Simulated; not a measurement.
# LiO: energy above lowest point against volume scale

Free energy against uniform scaling of the volume at fixed shape and fractions; periodic cell, basis, potentials, k mesh and filling as listed. The results are calculated, by an electronic-structure code.

The cell before it is scaled or strained (space group Pm-3m, No. 221):
```
cell vectors (Å)
   2.5381     0.0000     0.0000
   0.0000     2.5381     0.0000
   0.0000     0.0000     2.5381
atoms (fractions of the cell vectors)
Li  0.50000  0.50000  0.50000
O   0.00000  0.00000  0.00000
```

Settings of every row: functional x:revpbe c:lda; dispersion none; potentials norm-conserving; wave cutoff 1240 eV; density cutoff 4960 eV; k mesh 9x9x9; k shift 0x0x0; occupations cold; smearing width 0.1 eV; spin none; SCF threshold exponent -5.

Limits: coarse k mesh, up to 40 meV an atom off; loose SCF threshold; odd electron count without spin; the cell comes from a prototype or a list of computed structures and needn't be the stable phase.

```csv
row,volume scale,V (Å³/atom),energy above lowest point (meV/atom)
1,0.92,7.521,41.5
2,0.9467,7.739,26
3,0.9733,7.957,14.6
4,1,8.175,?
5,1.0267,8.393,2
6,1.0533,8.611,0
7,1.08,8.829,0.4
```

Question: what energy above lowest point should row 4 give?

Worked fit of energy above lowest point. Take u = (V_r/V)^(2/3) − 1 with V_r = 8.175 Å³ an atom, which is twice the finite (Eulerian) strain; such expansions in the strain, on which the Birch-Murnaghan equation of state is built, carry the rest volume and the bulk modulus. The shown rows have u = 0.05716, 0.03721, 0.01818, -0.01739, -0.03405, -0.05001. Least squares give energy above lowest point = 6.74 + 350.3 × u + 4489 × u² + 380 × u³ meV/atom; a parabola predicts inner rows, each left out in turn, worse (root mean square 0.021 against 0.012 meV/atom). All shown rows lie on it to the printed digit. Its lowest point lies at u = -0.0392, or V = 8.681 Å³ an atom, and the curvature there gives the bulk modulus at fixed shape and fractions, B = (4/9)(1 + u)² E″(u)/V = 67.3 GPa. The withheld row has u = 0, so the fit gives 6.74 + 350.3 × (0) + 4489 × (0)² + 380 × (0)³ = 6.7 meV/atom.

The calculation gave 6.8 meV/atom. The fit lies 0.1 meV/atom (1.5 % of the value, 0.24 % of the column's range) below it, one unit of the last digit.

Run times: 7 timed runs behind this (inputs of 2 atoms) took 0.94 to 1.6 s of wall time each (median 1.4 s), on one thread (processor not recorded). The program was a development build.
